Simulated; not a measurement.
A crystal relaxed with r2SCAN has space group R-3:H (No. 148) and a = 4.802 Å, c = 13.405 Å.

```tsv
atom	site	x	y	z
Xx	3a	0.0000	0.0000	0.0000
Xx	3b	0.3333	0.6667	0.1667
Xx	6c	0.0000	0.0000	0.3067
O	18f	0.0209	0.6547	0.2585
```

r2SCAN gives an indirect gap of 6.89 eV, from k = (0.109, 0.208, 1/6) to Γ; the least direct gap is 6.92 eV at Γ. HSE06 gives an indirect gap of 7.88 eV, from k = (0.109, 0.208, 1/6) to Γ; the least direct gap is 7.91 eV at Γ. Meshes: r2SCAN 6×6×6, HSE06 4×4×4. r2SCAN's ε∞ is 3.0 along x and y, 2.9 along z.

Question: Which element is Xx?
A. Tl
B. Al
C. In
D. Ga

Answer: B. Xx is Al: Al2O3 (R-3) from a database structure. Al has 6 O at 1.91 Å; Al has 6 O at 1.92 Å; Al has 6 O at 1.83–2.00 Å; O has 4 Al at 1.83–2.00 Å.

Calculated for a static, non-magnetic cell.

Where an edge lies off the special points, it is a point of the mesh or the k point where a search put PBE's edge or least direct gap, reused for the other functionals, whose own edges may lie a little apart.

Coordinates of k points refer to the reciprocal vectors of the primitive cell of the runs.

The meshes of the hybrids are coarse, so their gaps aren't converged to the digits shown.

Timing: 7 timed runs behind this (inputs of 10 atoms) took 3.5 s to 1.8 min of wall time each (median 25 s), on 4 threads of Arm Neoverse V2. For example: PBE band structure, 3.5 s; r2SCAN single point, 6.4 s; PBE relaxation, 17 s; r2SCAN relaxation, 25 s; HSE06 single point, 65 s. This isn't a like-for-like benchmark. The hosts were shared, and the program was a development build.
